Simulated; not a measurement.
# Charge transition levels of the Se on the Si site in Si, term by term

These are results of an electronic-structure code, DFT r2SCAN, scalar-relativistic, plane waves, PAW, not measurements. Run with 500 eV cutoff, 2×2×2 k-mesh, shifted by half a step, Gaussian smearing of 0.01 eV, collinear spin in charge +1 alone.

Host crystal, relaxed:

```
CELL_PARAMETERS angstrom
0.00000 2.72185 2.72185
2.72185 0.00000 2.72185
2.72185 2.72185 0.00000
ATOMIC_POSITIONS crystal
Si 0.75000 0.75000 0.75000
Si 0.50000 0.50000 0.50000
```

The Se on the Si site was set at (0.750, 0.750, 0.750) of the host cell, in a supercell of 32 sites (645 Å³), relaxed at fixed cell in each charge q, from a start with the atoms near it displaced at random. The host's Kohn–Sham gap is 0.77 eV and its static dielectric constant 11.7 (mean). For each charge: the supercell's free energy over the neutral one with q electrons exchanged at the valence band top, F(q) − F(0) + qE_v; the image-charge term; and the term that aligns the potential far from the defect with the host's.

With moments and this functional the run may sit in a state above the lowest one.

```csv
q,F(q) − F(0) + qE_v (eV),image charge (eV),alignment (eV)
+2,-1.526,0.822,0.263
+1,-0.783,0.206,0.199
0,0.000,0.000,0.000
```

Q: Add the terms and find the levels between neighbouring charges, ε(q/q′) = [A(q′) − A(q)]/(q − q′), with and without the two corrections.

A: A(q): -0.441 eV for +2, -0.379 eV for +1, 0.000 eV for 0.
```tsv
level	corrected (eV over E_v)	uncorrected (eV)
(+2/+1)	0.06	0.74
(+1/0)	0.38	0.78
```

As a check, a point charge in a simple cubic cell of this volume has q²αe²/(2εL) = 0.202 q² eV (e² = 14.40 eV Å, α = 2.837, L = 8.64 Å); the shape of the real cell can change it somewhat. The term grows as q², so it pushes donor levels down and acceptor levels up. The program doubts the alignment for q = +2, +1, so levels beside it are uncertain by about that term.

Q: Which of these charges is lowest with the Fermi level at the valence band top, at mid-gap and at the conduction band bottom?

A: The line A(q) + qE_F that lies lowest gives the charge: +2 at E_F = 0.00 eV, 0 at E_F = 0.38 eV, 0 at E_F = 0.77 eV. Charges beyond those computed could lie lower near the band edges.

Q: The neutral defect forms at 1.22 eV with atoms taken from and returned to the elements. What are the formation energies at those three Fermi levels, and what share of sites would hold the defect at 1200 K with E_F at mid-gap, if the host still stood at that temperature?

A: E_f = E_f(0) + A(q) + qE_F = 0.78, 1.22, 1.22 eV. In the dilute limit the share is exp(−E_f/k_BT) = exp(−1.221/0.1034) = 7.4×10⁻⁶, leaving out degeneracy and vibrational entropy. Both elements stand at their elemental potentials, a limit that the host or competing compounds often put out of reach. The small cell and the narrow Kohn–Sham gap leave errors of tenths of an eV or more, which change the share by orders of magnitude.

Cost: 4 runs of about 64 core-minutes in all, on AMD EPYC (Zen 3) (shared hosts).